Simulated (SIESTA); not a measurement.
# HfSeS in SIESTA: the effect of Hubbard term

The system is HfSeS, a slab with vacuum.

```
S Hf Se
1.0
     3.70204    0.00000    0.00000
    -1.85102    3.20606    0.00000
     0.00000    0.00000   24.25566
S Hf Se
2 2 2
Direct
  0.33333 0.66667 0.30921
  0.33333 0.66667 0.56825
  0.66667 0.33333 0.36586
  0.66667 0.33333 0.62490
  0.00000 0.00000 0.43175
  0.00000 0.00000 0.69079
```

Alike in all runs:

- Program: SIESTA 5.4.2
- Task: single point
- Functional: PBE
- Potentials or basis: PseudoDojo 0.4 standard (PBE files)
- Basis: DZP (energy shift 0.003 Ry; two zetas on semicore shells)
- Grid cutoff: 800 Ry
- Energy shift: 0.003 Ry
- k mesh: 8 × 8 × 1
- Occupations: fermi-dirac, width 0.05 eV
- Spin: no spin polarisation
- dipole correction: yes
- Hubbard projector method: 1
- U from the first cycle: yes

Task: One run gave: gap on the mesh 2.84 eV; largest force 1.44 eV/Å. Which Hubbard term did it use?
A. Hf d U = 8 eV
B. none
C. Hf d U = 2 eV
D. Hf d U = 4 eV
E. Hf d U = 6 eV

Result: A.

```csv
Hubbard term,gap on the mesh (eV),largest force (eV/Å)
none,0.70,0.61
Hf d U = 2 eV,1.04,0.76
Hf d U = 4 eV,1.51,0.91
Hf d U = 6 eV,2.12,1.19
Hf d U = 8 eV,2.84,1.44
```

Caveats: spin-orbit coupling is left out, which moves the levels of the heavy elements; the basis of atomic orbitals isn't converged, which shifts pressures, moduli and gaps.

A k mesh can miss the band edges.

A gap of «none» marks a metal or a gap under the smearing width.

Wall time of the runs with 6 atoms in the input: PBE single point, 2.2 min; PBE+U single point (4 runs), 3 to 4.7 min each. They ran on one thread of Arm Neoverse V2. Launch command of the longest: `siesta < HfSeS.fdf > HfSeS.out 2>&1`. This isn't a like-for-like benchmark. The hosts were shared with other jobs, which can slow a run.
